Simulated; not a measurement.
# Rb: from pressures at one cell to lattice constants

```yaml
crystal:
  lattice:
    - [-2.80600, 2.80600, 2.80600]
    - [2.80600, -2.80600, 2.80600]
    - [2.80600, 2.80600, -2.80600]
  atoms:
    - { symbol: Rb, position: [0.00000, 0.00000, 0.00000] }
```

The cell is a measured one (Crystallography Open Database entry 9012874); the temperature and pressure of the measurement aren't taken into account, and nothing was relaxed.

All-electron LAPW, scalar-relativistic.

Settings: a Γ-centred 8×8×8 k mesh, Fermi–Dirac smearing of 0.05 eV, basis error target 1 meV/atom, no spin polarisation.

With PBE, a Birch–Murnaghan fit over five volumes gives V0 = 91.43 Å³/atom, B0 = 2.8 GPa and B0′ = 3.79. At the listed cell (88.37 Å³/atom) the functionals give these pressures:

```
functional  P (GPa)
       PBE     0.10
       LDA    -0.35
    PBEsol    -0.06
    r²SCAN     0.22
```

Question: Taking the stiffness at this cell, B = B0 + B0′P = 3.1 GPa, to hold for all functionals, estimate each one's zero-pressure volume for this shape.

Answer: Murnaghan's form from the cell, V0 = V (1 − B0′P/B)^(−1/B0′), gives PBEsol 86.89, r²SCAN 96.05 Å³/atom, against 91.43 for PBE; in length, PBEsol -1.7 %, r²SCAN +1.7 % from PBE. Each functional's own stiffness differs, by 20 to 30 % at times, and the shifts of volume are uncertain by as much. LDA lies too far from zero pressure for this estimate.

Question: A second PBEsol run at V/V(cell) = 0.96 gives 0.06 GPa. Use both PBEsol points to improve its estimate.

Answer: The mean modulus over that step is −ΔP/Δln V = 3 GPa. A Murnaghan curve with the same B0′ through both points has B0 = 3 GPa and V0 = 86.66 Å³/atom, which replaces the first estimate of 86.89.

Cost: 9 timed runs behind this took 0.98 to 2.2 s of wall time each (median 1.4 s), on one thread of Arm Neoverse V2 (where recorded). Launch command: `dft run input.yaml --threads 1 --pin off --max-ram 2048MiB --backend cpu --events-out ev --progress --plain --runs-dir out`. Some hosts were shared, and the program was a development build.
